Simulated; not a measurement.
Calculated 175Lu nuclear quadrupole resonance for Lu2MgS4

Cell: a Materials Project structure (computed, not necessarily an observed phase), atoms as given.

```cif
data_Lu2MgS4
_symmetry_space_group_name_H-M 'Fd-3m:1'
_symmetry_Int_Tables_number 227
_cell_length_a 10.9307
_cell_length_b 10.9307
_cell_length_c 10.9307
_cell_angle_alpha 90.000
_cell_angle_beta 90.000
_cell_angle_gamma 90.000
loop_
_atom_site_label
_atom_site_type_symbol
_atom_site_symmetry_multiplicity
_atom_site_Wyckoff_symbol
_atom_site_fract_x
_atom_site_fract_y
_atom_site_fract_z
Mg Mg 8 b 0.0000 0.0000 0.5000
Lu Lu 16 c 0.6250 0.6250 0.1250
S S 32 e 0.3810 0.6190 0.1190
```

One atom of each set is listed; the run and its k-mesh use a cell of 14 atoms with edges of 7.73, 7.73, 7.73 Å.

The numbers come from a DFT calculation (PBE, plane waves and PAW, scalar-relativistic, 420 eV cutoff, Γ-centred 5×5×5 k-points, Fermi–Dirac smearing 0.02 eV).

175Lu: I = 7/2, Q = 3490 mb (year-2017 value). Static lattice, zero field.

Q: The simulated lines lie at 2.78, 5.56, 8.33 MHz. What are |C_Q|, η and |V_zz| at Lu?

A: For I = 7/2 and η = 0 the lines are |C_Q|/14 times 1, 2 and 3; η shifts the lowest up most. Here |C_Q| = 38.9 MHz, η = 0.00 and |V_zz| = 0.46 × 10²¹ V/m². The calculation gives V_zz positive; the lines don't show the sign. The site has 6 S at 2.67 Å.

An axis of threefold or higher order runs through Lu, so V_zz lies along it and η is zero.

Without spin–orbit coupling the gradients at and beside Lu can be off by some per cent, at some sites by more.

The run behind this (14 atoms in its input) needed 49 s of wall time on one thread of Arm Neoverse V1. The command was `dft run input.yaml --threads 1 --pin off --max-ram 2560MiB --backend cpu --events-out ev --progress --plain --runs-dir out`. The host was shared, so the time is rough. The program was a development build.
